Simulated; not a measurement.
Ti₂AlC: a faulty run and its cure

The input below was meant for crystalline Ti₂AlC, with PBE, plane waves and PAW.

```yaml
crystal:
  lattice:
    - [3.0574483753, 0.0, 0.0]
    - [-1.5287241876, 2.6478279638, 0.0]
    - [0.0, 0.0, 13.68598019]
  atoms:
    - { symbol: Ti, position: [0.3333333333, 0.6666666667, 0.08401311] }
    - { symbol: Ti, position: [0.6666666667, 0.3333333333, 0.58401311] }
    - { symbol: Ti, position: [0.6666666667, 0.3333333333, 0.91598689] }
    - { symbol: Ti, position: [0.3333333333, 0.6666666667, 0.41598689] }
    - { symbol: Al, position: [0.3333333333, 0.6666666667, 0.75] }
    - { symbol: Al, position: [0.6666666667, 0.3333333333, 0.25] }
    - { symbol: C, position: [0.0, 0.0, 0.0] }
    - { symbol: C, position: [0.0, 0.0, 0.5] }
basis:
  ecutwfc: 420
kpoints:
  mp_grid: { grid: [12, 12, 4] }
hamiltonian:
  xc: pbe
scf:
  occupations: { method: gaussian, width: 0.1 }
  smearing: 0.1
output:
  forces: true
  stress: true
  eigenvalues: true
```

Command:

```bash
dft run input.yaml --threads 2 --pin off --max-ram 5120MiB --backend cpu --events-out ev --progress --plain --runs-dir out
```

The program printed:

```text
Error: YAML parse error: error: line 23 column 3: unknown field `smearing`, expected one of max_iter, algorithm, n_extra_bands, self_checks, convergence, lower_state_search, omitted_lower_state_checks, lower_solution_reach, mixing, occupations, eigensolver, initial_density, exx
  --> <input>:23:3
   |
21 | scf:
22 |   occupations: { method: gaussian, width: 0.1 }
23 |   smearing: 0.1
   |   ^ unknown field `smearing`, expected one of max_iter, algorithm, n_extra_bands, self_checks, convergence, lower_state_search, omitted_lower_state_checks, lower_solution_reach, mixing, occupations, eigensolver, initial_density, exx
24 | output:
25 |   forces: true
   |
```

Task: Name the fault and the cure.

Result: The fault is a key that the program doesn't know. The parser takes only the keys that it knows. The cure is the key removed, its setting being given under the right name.

The change to the input:

```diff
 scf:
-  smearing: 0.1
```

The mended run converges, with no gap, a pressure of 1.09 GPa.

The mended run took 7.8 s on 2 threads of Intel(R) Xeon(R) Processor @ 2.70GHz, with other jobs on the host, peak memory 0.54 GiB.